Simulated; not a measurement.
Single points with r2SCAN, PAW, spin-restricted, at the geometries given.

**Question.** Which of them gave these results: gap on the mesh 0.94 eV, pressure -0.7 GPa, largest force 0.27 eV/Å, largest positive Bader charge +0.81 e?
A.
PbBrF (500 eV, 4×4×3 mesh on the cell that ran, as a rule the primitive one, fermi-dirac 0.1 eV)
```cif
data_structure
_symmetry_space_group_name_H-M 'P 1'
_symmetry_Int_Tables_number 1
_cell_length_a 4.1629
_cell_length_b 4.1907
_cell_length_c 7.3333
_cell_angle_alpha 90.562
_cell_angle_beta 92.749
_cell_angle_gamma 90.163
_cell_volume 127.78
loop_
_atom_site_label
_atom_site_type_symbol
_atom_site_fract_x
_atom_site_fract_y
_atom_site_fract_z
_atom_site_occupancy
Pb1 Pb 0.00887 0.54415 0.18359 1
Pb2 Pb 0.53390 0.98813 0.80407 1
F1 F 0.99255 0.99709 0.00592 1
F2 F 0.51384 0.48232 0.02555 1
Br1 Br 0.04347 0.53248 0.64161 1
Br2 Br 0.52248 0.04973 0.34824 1
```
B.
RbTe (500 eV, 4×4×4 mesh on the cell that ran, as a rule the primitive one, fermi-dirac 0.1 eV)
```
Te Rb
1.0
    -0.12423    4.14775    4.12107
     4.16476   -0.07955    4.07639
     4.14247    4.08078   -0.05726
Te Rb
1 1
Cartesian
  4.1918 4.0290 0.1419
  2.1371 1.9607 2.0130
```
C.
KTe (500 eV, 5×5×2 mesh on the cell that ran, as a rule the primitive one, fermi-dirac 0.1 eV)
```
Te K
1.0
     5.68935    0.00000    0.00000
    -2.84468    4.92713    0.00000
     0.00000    0.00000   12.41509
Te K
4 4
Direct
  0.33330 0.66670 0.63500
  0.66660 0.33330 0.13500
  0.33330 0.66670 0.86500
  0.66670 0.33340 0.36500
  0.33330 0.66670 0.25000
  0.66660 0.33330 0.75000
  0.00000 0.00000 0.00000
  0.00000 0.00000 0.50000
```

**Answer.** C. The others gave RbTe: no gap, 0.3 GPa; PbBrF: gap 3.37 eV, 4.6 GPa.

Origins: RbTe, a cell with a point defect; PbBrF, a known structure type with other elements, at an estimated volume; KTe, a database entry at a rescaled volume. Caveats for one or more cells: many states at the Fermi level without spin polarisation, so a magnetic state may lie lower; the Fermi level lies in a narrow band between gaps, which spin or distortion may split; the k mesh is coarse if the cell is a metal; an odd or shifted mesh can miss the band edges, so this level's true gap may be smaller; no spin-orbit coupling, which can shift this gap by tenths of an eV.

Run times: 3 timed runs behind this (inputs of 2 to 8 atoms) needed 33 to 99 s of wall time each, on 1 to 2 threads of Arm Neoverse N1 (where recorded). Some hosts were shared, and the program was a development build.
